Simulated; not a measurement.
# LiScW2O8: a ladder of calculations

Cell of run 1: a computed structure from the Materials Project (it need not be an observed phase), atoms as given.

Space group C2/c (No. 15); a = 9.6661, b = 11.6083, c = 5.0747 Å, β = 91.30°.

| site | Wyckoff | site symmetry | x | y | z |
| --- | --- | --- | --- | --- | --- |
| Li | 4e | 2 | 0.5000 | 0.8329 | 0.2500 |
| Sc | 4e | 2 | 0.5000 | 0.3318 | 0.2500 |
| W | 8f | 1 | 0.2532 | 0.0862 | 0.2473 |
| O9 | 8f | 1 | 0.3784 | 0.3172 | 0.9033 |
| O13 | 8f | 1 | 0.8593 | 0.9432 | 0.4351 |
| O17 | 8f | 1 | 0.3770 | 0.1899 | 0.3868 |
| O21 | 8f | 1 | 0.6472 | 0.9487 | 0.0646 |

One atom of each set is listed; the run and its k-mesh use a cell of 24 atoms with edges of 7.55, 7.55, 5.07 Å.

All runs are DFT with the program (plane waves and PAW, scalar-relativistic unless spin–orbit coupling is named, Γ-centred meshes, Fermi–Dirac smearing where given) in this cell.

Run 1: PBE, atoms as given; 420 eV, 3×3×5 k-points, smearing 0.02 eV.
Run 2: r2SCAN, atoms as given; 500 eV, 3×3×5 k-points, smearing 0.02 eV.
Run 3: PBEsol, atoms as given; 420 eV, 3×3×5 k-points, smearing 0.02 eV.

```
run    W V_zz (η)   O9 V_zz (η)  O13 V_zz (η)  O21 V_zz (η)
  1  12.95 (0.52)  -1.63 (0.82)  -3.58 (0.51)  -2.58 (0.58)
  2  13.20 (0.49)  -1.75 (0.92)  -3.70 (0.59)  -2.76 (0.63)
  3             ?             ?             ?             ?
```

V_zz in 10²¹ V/m²; 4 of the 7 sets of like atoms are followed.

Question: Estimate the row of run 3.

Answer: W: 12.94 (0.53); O9: -1.57 (0.75); O13: -3.46 (0.50); O21: -2.48 (0.60). It lies nearest to run 1, from whose tensors on these sites it differs by 0.15 at most (largest principal value of the difference, on O9).

Without spin–orbit coupling the gradients at and beside W can be off by some per cent, at some sites by more. In runs 1, 2, 3 the atoms aren't at the calculated equilibrium (largest force 1.2, 1.6, 1.3 eV/Å). The cell isn't the equilibrium one in runs 1, 2, 3 (calculated pressure -6, -11, -11 GPa), and the entry's cell may itself be off.

Cost: 3 timed runs behind this (inputs of 24 atoms) took 61 s to 2.2 min of wall time each, on one thread of Arm Neoverse V1. Launch command: `dft run input.yaml --threads 1 --pin off --max-ram 2560MiB --backend cpu --events-out ev --progress --plain --runs-dir out`. The hosts were shared with other jobs. The program was a development build.
